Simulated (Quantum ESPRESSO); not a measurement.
Crystal: Fe.

```
CELL_PARAMETERS angstrom
0.00000 1.94174 1.96511
1.49844 0.00000 1.96511
1.49844 1.94174 0.00000
ATOMIC_POSITIONS crystal
Fe 0.00000 0.00000 0.00000
```

Base run:

```yaml
Program: Quantum ESPRESSO 7.5
Functional: PBEsol
Potentials_or_basis: GBRV 1.5 PBEsol
Cutoff: 762 eV
Density_cutoff: 6095 eV
k_mesh: 13 × 13 × 13
Occupations: fermi-dirac, width 0.05 eV
Spin: collinear spin, ferromagnetic start
Starting_moments: "[3.0] μB"
Hubbard_terms: Fe d U = 8 eV
```

Its results: band gap on the k mesh none (metal or under the smearing width); pressure 45.8 GPa; net moment 3.01 μB per cell; site moments Fe +3.07 μB.

The run is repeated on the same cell with these changes: hubbard terms from Fe d U = 8 eV to none. What comes out?

Band gap on the k mesh none (metal or under the smearing width); pressure -8.6 GPa; net moment 2.27 μB per cell; site moments Fe +2.31 μB.

Caveats: the pressure on the cell as given is tens of GPa (some runs); the U is typed as a test and isn't derived for this compound (some runs).

Wall times: PBEsol single point, 1.7 min; PBEsol+U single point, 3.9 min. They ran on 2 MPI ranks of Intel Xeon Platinum 8259CL (Skylake/Cascade Lake). Each time covers all that its run computed. The hosts were shared with other jobs.
